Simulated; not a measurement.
Crystal: MnAlGe.

```xyz
6
Lattice="3.9140 0.0000 0.0000 0.0000 3.9140 0.0000 0.0000 0.0000 5.9330" Properties=species:S:1:pos:R:3 pbc="T T T"
Ge    0.0000    1.9570    4.2718
Ge    1.9570    0.0000    1.6612
Mn    1.9570    1.9570    0.0000
Mn    0.0000    0.0000    0.0000
Al    0.0000    1.9570    1.6197
Al    1.9570    0.0000    4.3133
```

Base run:

| Property | Result |
| --- | --- |
| Program | unnamed code |
| Functional | PBEsol |
| Potentials or basis | built-in PAW |
| Cutoff | 420 eV (not typed: the program's choice for these potentials) |
| k mesh | 6 × 6 × 4 |
| Occupations | fermi-dirac, width 0.05 eV |
| Spin | collinear spin, ferromagnetic start |
| Starting moments | [0.0, 0.0, 6.0, 6.0, 0.0, 0.0] μB |
| Fixed moment | 12 μB |

Its results: pressure 30.1 GPa; site moments Ge +0.41; Mn +3.98; Al +0.35 μB; largest force 2.510 eV/Å.

Task: After a change of settings the same cell gave: pressure 1.7 GPa; site moments Ge -0.01; Mn +2.78; Al +0.00 μB; largest force 1.384 eV/Å. Which change was it?
A. fixed moment from 12 μB to 16 μB; moments at the start from [0.0, 0.0, 6.0, 6.0, 0.0, 0.0] to [0.0, 0.0, 8.0, 8.0, 0.0, 0.0]
B. fixed moment from 12 μB to 2 μB; moments at the start from [0.0, 0.0, 6.0, 6.0, 0.0, 0.0] to [0.0, 0.0, 1.0, 1.0, 0.0, 0.0]
C. fixed moment from 12 μB to 8 μB; moments at the start from [0.0, 0.0, 6.0, 6.0, 0.0, 0.0] to [0.0, 0.0, 4.0, 4.0, 0.0, 0.0]
D. fixed moment from 12 μB to 6 μB; moments at the start from [0.0, 0.0, 6.0, 6.0, 0.0, 0.0] to [0.0, 0.0, 3.0, 3.0, 0.0, 0.0]

Result: D.

Caveats: the total moment is fixed, so each spin has its own Fermi level; the PAW data sets come from PBE, with cores solved anew for the run's functional, which leaves a small shift of forces and pressure; forces of over 1 eV/Å show positions far from the minimum, so gaps and moduli don't describe the material at rest; the thresholds are loose for stress; the pressure on the cell as given is tens of GPa (some runs).

Run times: 7 timed runs behind this (PBEsol single point; inputs of 6 atoms) took 7.5 to 9.9 s of wall time each (median 8.5 s), on 2 threads of Intel Xeon Platinum 8259CL (Skylake/Cascade Lake). Launch command: `dft run input.yaml --threads 2 --pin off --max-ram 5632MiB --backend cpu --events-out ev --progress --plain --runs-dir out`. The hosts were shared with other jobs. The program was a development build.
